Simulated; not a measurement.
Crystal: EuNiGe3.

```xyz
5
Lattice="-2.1658 2.1658 4.9065 2.1658 -2.1658 4.9065 2.1658 2.1658 -4.9065" Properties=species:S:1:pos:R:3 pbc="T T T"
Eu    0.0000    0.0000    0.0160
Ge    0.0000    0.0000    5.7228
Ge    0.0000    2.1658    2.4275
Ge    2.1658    0.0000    2.4275
Ni    0.0000    0.0000    3.3947
```

The cell is a database's computed one.

Base run:

| Quantity | Value |
| --- | --- |
| Program | unnamed code |
| Functional | BLYP |
| Potentials or basis | built-in PAW |
| Cutoff | 420 eV (not typed: the program's choice for these potentials) |
| k mesh | 9 × 9 × 9 |
| Occupations | fermi-dirac, width 0.05 eV |
| Spin | collinear spin, ferromagnetic start |
| Starting moments | [7.0, 0.0, 0.0, 0.0, 1.0] μB |

Its results: band gap on the k mesh none (metal or under the smearing width); pressure 7.6 GPa; net moment 6.76 μB per cell; site moments Eu +6.70; Ge -0.01; Ni -0.02 μB; largest force 0.146 eV/Å.

The run is repeated on the same cell with these changes: functional from BLYP to r2SCAN; cutoff from 420 eV (not typed: the program's choice for these potentials) to 500 eV (not typed: the program's choice for these potentials). What comes out?

Band gap on the k mesh none (metal or under the smearing width); pressure -0.2 GPa; net moment 6.80 μB per cell; site moments Eu +6.75; Ge -0.01, -0.02; Ni -0.03 μB; largest force 0.069 eV/Å.

Caveats: spin-orbit coupling is left out, which moves the levels of the heavy elements; without U or exact exchange the f levels are misplaced, which can close gaps and shift moments and volumes; the PAW data sets come from PBE, with cores solved anew for the run's functional, which leaves a small shift of forces and pressure; the magnetic or orbital state may not be the lowest (some runs).

Wall-clock times with 5 atoms in the input: BLYP band structure, 1.9 min; r2SCAN band structure, 3.4 min. They ran on 2 threads of Intel Xeon Platinum 8488C (Sapphire Rapids). Launch command: `dft run input.yaml --threads 2 --pin off --max-ram 5632MiB --backend cpu --events-out ev --progress --plain --runs-dir out`. Each time covers all that its run computed. The hosts were shared, so the times are rough. The program was a development build.
